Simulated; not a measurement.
## Cd and its substituted relatives

Computed with an electronic-structure code, DFT PBEsol, scalar-relativistic, plane waves, PAW. Settings: 420 eV cutoff, 18×18×8 k-mesh, Gaussian smearing of 0.10 eV, no spin polarisation.

Reference structure (relaxed):

Space group P6_3/mmc (No. 194). a = 2.944 Å, b = 2.944 Å, c = 5.610 Å, α = 90.00°, β = 90.00°, γ = 120.00°
```tsv
atom	site	symmetry	x	y	z
Cd	2c	-6m2	0.3333	0.6667	0.2500
```

Each substitution replaces an element on all its sites; cell and atoms are then relaxed within the symmetry of the start. The crystals needn't be the stable forms of their compositions. Lengths are those of the primitive cell. Mesh and smearing follow each crystal's size and gap, and all runs are without spin polarisation.

Energies of formation count from the elements' standard states in the same functional (gases as molecules, bromine and mercury as crystals, carbon as graphite, phosphorus as black phosphorus), at zero temperature and without zero-point motion.

Spin-orbit coupling is left out, which matters for the bands and energies of heavy elements.

Alkali and heavier alkaline-earth metals are so soft that the uneven stress left by the relaxation (up to 0.03 GPa here) can hold the cell's axes a few per cent from the minimum, so a small departure from a more symmetric cell means little.

| formula | V (Å³/atom) | a (Å) | b (Å) | c (Å) | gap (eV) | space group | ΔH_f (eV/atom) |
| --- | --- | --- | --- | --- | --- | --- | --- |
| Cd | 21.06 | 2.944 | 2.944 | 5.610 | metal | P6_3/mmc (194) | -0.004 |

Problem. After Cd→Hg, what comes out?

Solution. Hg: the volume per atom goes up by 2.78 Å³ to 23.83 Å³ (+13.2 %), it is a metal, the formation energy is 0.021 eV/atom against -0.004 before, space group P6_3/mmc (194).

Problem. What does Cd→Zn do to the volume, the gap and the stability?

Solution. Zn: the volume per atom drops by 6.81 Å³ to 14.25 Å³ (-32.3 %), it is a metal, the formation energy is -0.001 eV/atom against -0.004 before, space group P6_3/mmc (194).

Problem. What does Cd→Ba do to the volume, the gap and the stability?

Solution. Ba: the volume per atom increases by 36.61 Å³ to 57.67 Å³ (+173.8 %), it is a metal, the formation energy is 0.011 eV/atom against -0.004 before, space group P6_3/mmc (194).

Problem. After Cd→Cu, what comes out?

Solution. Cu: the volume per atom decreases by 9.73 Å³ to 11.33 Å³ (-46.2 %), it is a metal, the formation energy is 0.011 eV/atom against -0.004 before, space group P6_3/mmc (194).

Problem. What does Cd→Ca do to the volume, the gap and the stability?

Solution. Ca: the volume per atom rises by 19.67 Å³ to 40.73 Å³ (+93.4 %), it is a metal, the formation energy is 0.004 eV/atom against -0.004 before, space group P6_3/mmc (194).

Problem. What does Cd→Mg do to the volume, the gap and the stability?

Solution. Mg: the volume per atom goes up by 1.44 Å³ to 22.50 Å³ (+6.9 %), it is a metal, the formation energy is -0.002 eV/atom against -0.004 before, space group P6_3/mmc (194).

Time and hardware: 14 of the runs behind this took 0.71 to 59 s of wall time each (median 8.3 s), on 1 to 4 threads of Arm Neoverse V1 (where recorded). Launch command of the longest: `dft run input.yaml --threads 1 --pin off --max-ram 2560MiB --backend cpu --events-out ev --progress --plain --runs-dir out`. Some hosts were shared, and the program was a development build.
